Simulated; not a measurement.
# HfOs: enthalpy under pressure, worked through

Level of theory: DFT PBEsol, scalar-relativistic, plane waves, PAW. Run with 420 eV cutoff, 14×14×14 k-mesh, Gaussian smearing of 0.10 eV, no spin polarisation.

The relaxed crystal:

```
Hf Os
1.0
     3.22415    0.00000    0.00000
     0.00000    3.22415    0.00000
     0.00000    0.00000    3.22415
Hf Os
1 1
Direct
  0.00000 0.00000 0.00000
  0.50000 0.50000 0.50000
```

Cell and atoms were relaxed at each target pressure within the start's symmetry (Pm-3m), at zero temperature; other phases can be more stable under pressure. H = E + PV with P the target; E is the free energy at the smearing used, whose derivative the pressure is, per atom and counted from zero pressure.

Spin–orbit coupling is left out, which can shift energies with elements as heavy as these.

```
P (GPa) V (Å³/atom) E − E0 (meV) H − H0 (meV)
      0       16.758           0.0           0.0
      1       16.692           0.2         104.4
      4       16.489           3.3         415.0
     12       16.013          26.9        1226.2
     25       15.363         101.0        2498.2
     50       14.396         323.4        4816.2
     90       13.282         801.7        8262.8
```

Q: Thermodynamics gives dH/dP = V along a relaxed path. Integrate V over P by the trapezoid rule and compare with the computed enthalpies.

A: With 1 eV/Å³ = 160.22 GPa, each step adds the mean volume times ΔP / 160.22:
| P (GPa) | ∫V dP (meV) | H − H0 (meV) | difference (meV) |
| --- | --- | --- | --- |
| 1 | 104.4 | 104.4 | 0.0 |
| 4 | 415.0 | 415.0 | 0.0 |
| 12 | 1226.5 | 1226.2 | 0.3 |
| 25 | 2499.4 | 2498.2 | 1.2 |
| 50 | 4821.2 | 4816.2 | 5.1 |
| 90 | 8276.3 | 8262.8 | 13.6 |

V(P) curves upward, so the trapezoid rule runs high; integrating a smooth curve through the same points (P as a polynomial of degree 4 in ln V) puts that excess at about 13.1 meV at 90 GPa, against the 13.6 meV found.

Q: At 90 GPa, how much of the enthalpy change is stored energy and how much is the PV term?

A: E rises by 802 meV/atom and PV is 90 × 13.282 / 160.22 = 7461 meV/atom, so PV makes 90 % of ΔH. So between rival structures at high pressure a small difference in volume can outweigh the difference in energy: 1 % of this volume is worth 74.6 meV/atom at this pressure.

Q: What bulk modulus do the lowest pressures give?

A: From the pressures that the runs reached, -1.03 GPa (16.831 Å³) and 0.97 GPa (16.692 Å³), B = −ΔP/Δln V = 2.00 / 0.0083 = 240 GPa, a mean over that range.

Timing: 8 of the runs behind this (inputs of 2 atoms) took 10 to 36 s of wall time each (median 20 s), on one thread of Arm Neoverse V1 or Arm Neoverse V2. For example: PBEsol cell relaxation, 36 s. Launch command of the longest: `dft run input.yaml --threads 1 --pin off --max-ram 3072MiB --backend cpu --events-out ev --progress --plain --runs-dir out`. The hosts were shared, and the program was a development build.
